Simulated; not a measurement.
Input, command and steps of a relaxation.

```yaml
crystal:
  lattice:
    - [3.947214, 0.0, 0.0]
    - [0.0, 3.947214, 0.0]
    - [0.0, 0.0, 3.698384]
  atoms:
    - { symbol: Ti, position: [0.0, 0.0, 0.0] }
    - { symbol: O, position: [0.0, 0.0, 0.5] }
    - { symbol: F, position: [0.5, 0.0, 0.0] }
    - { symbol: F, position: [0.0, 0.5, 0.0] }
basis:
  ecutwfc: 420
kpoints:
  mp_grid: { grid: [8, 8, 8] }
hamiltonian:
  xc: pbe
scf:
  occupations: { method: gaussian, width: 0.02 }
output:
  forces: true
  stress: true
  eigenvalues: true
  write_density: true
  write_potential: true
  elf: true
  volumetric_format: npy
relax:
  adjacent_minimum: "off"
  f_tol: 0.005
  max_steps: 80
  cell: { stress_tol: 0.05 }
```

```bash
dft run input.yaml --threads 1 --pin off --max-ram 2560MiB --backend cpu --events-out ev --progress --plain --runs-dir out
```

Computed with an electronic-structure code, DFT PBE, scalar-relativistic, plane waves, PAW.

Of 4 frames 4 are shown, positions in Å and forces in eV/Å; the SCF threshold varies from step to step. Steps run on the plane waves of an earlier cell, with a Pulay correction in the pressure. The basis is chosen afresh for the last frame, the zero of the energies, and at times for earlier ones too; energy and pressure step there, also at an unchanged geometry.

```xyz
4
Lattice="3.9472 0.0000 0.0000 0.0000 3.9472 0.0000 0.0000 0.0000 3.6984" Properties=species:S:1:pos:R:3:forces:R:3 pbc="T T T" step=1 free_energy_over_end_meV_per_atom=0.19 pressure_GPa=-0.59
Ti    0.0000    0.0000    0.0000    0.0000    0.0000    0.0000
O     0.0000    0.0000    1.8492    0.0000    0.0000    0.0000
F     1.9736    0.0000    0.0000    0.0000    0.0000    0.0000
F     0.0000    1.9736    0.0000    0.0000    0.0000    0.0000
4
Lattice="3.9459 0.0000 0.0000 0.0000 3.9459 0.0000 0.0000 0.0000 3.6916" Properties=species:S:1:pos:R:3:forces:R:3 pbc="T T T" step=2 free_energy_over_end_meV_per_atom=-0.10 pressure_GPa=-0.16
Ti    0.0000    0.0000    0.0000    0.0000    0.0000    0.0000
O     0.0000    0.0000    1.8458    0.0000    0.0000    0.0000
F     1.9729    0.0000    0.0000    0.0000    0.0000    0.0000
F     0.0000    1.9729    0.0000    0.0000    0.0000    0.0000
4
Lattice="3.9457 0.0000 0.0000 0.0000 3.9457 0.0000 0.0000 0.0000 3.6884" Properties=species:S:1:pos:R:3:forces:R:3 pbc="T T T" step=3 free_energy_over_end_meV_per_atom=-0.18 pressure_GPa=0.01
Ti    0.0000    0.0000    0.0000    0.0000    0.0000    0.0000
O     0.0000    0.0000    1.8442    0.0000    0.0000    0.0000
F     1.9728    0.0000    0.0000    0.0000    0.0000    0.0000
F     0.0000    1.9728    0.0000    0.0000    0.0000    0.0000
4
Lattice="3.9457 0.0000 0.0000 0.0000 3.9457 0.0000 0.0000 0.0000 3.6884" Properties=species:S:1:pos:R:3:forces:R:3 pbc="T T T" step=4 free_energy_over_end_meV_per_atom=0.00 pressure_GPa=-0.02
Ti    0.0000    0.0000    0.0000    0.0000    0.0000    0.0000
O     0.0000    0.0000    1.8442    0.0000    0.0000    0.0000
F     1.9728    0.0000    0.0000    0.0000    0.0000    0.0000
F     0.0000    1.9728    0.0000    0.0000    0.0000    0.0000
```

The run took 14 s on 1 thread of Intel(R) Xeon(R) 6975P-C (Granite Rapids), on a shared host, peak memory 0.44 GiB.